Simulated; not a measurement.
Here is a calculation.

The input input.yaml:

```yaml
crystal:
  lattice:
    - [0.0, 2.9785, 2.9785]
    - [2.9785, 0.0, 2.9785]
    - [2.9785, 2.9785, 0.0]
  atoms:
    - { symbol: Eu, position: [0.0, 0.0, 0.0], spin: 7.0 }
    - { symbol: S, position: [0.5, 0.5, 0.5] }
hamiltonian:
  xc: rpbe
  pseudopotentials: { kind: paw }
  dispersion: d4
magnetization:
  spin_polarized: true
kpoints:
  mp_grid: { grid: [8, 8, 8] }
scf:
  occupations: { method: fermi_dirac, width: 0.05 }
output:
  forces: true
  stress: true
relax:
  f_tol: 0.01
  max_steps: 40
  cell: { stress_tol: 0.05 }
```

Potentials or basis: built-in PAW.

Command:

```sh
$ dft run input.yaml --threads 2 --pin off --max-ram 5120MiB --backend cpu --events-out ev --progress --plain --runs-dir out
```

Predict the relaxed volume.

24.44 Å³/atom.

Predict the absolute moment.

7.12 μB per cell.

Predict the space group after relaxing (to 0.05 Å).

Fm-3m (No. 225).

What does it give for the net moment?

6.97 μB per cell.

Final structure:
```
Eu S
1.0
     0.00000    2.90219    2.90219
     2.90219    0.00000    2.90219
     2.90219    2.90219    0.00000
Eu S
1 1
Direct
  0.00000 0.00000 0.00000
  0.50000 0.50000 0.50000
```

Caveat: a cell with one magnetic atom can't hold antiferromagnetic order, which such compounds often take; without U or exact exchange the f levels are misplaced, which can close gaps and shift moments and volumes; the PAW data sets come from PBE, with cores solved anew for the run's functional, which leaves a small shift of forces and pressure. The state reached can hang on the start; a lower one may exist.

The RPBE+D4 cell relaxation behind this (2 atoms in its input) took 10 s (wall time) on 2 threads of Arm Neoverse V1, with a peak memory of 0.36 GiB. The host was shared with other jobs. The program was a development build.
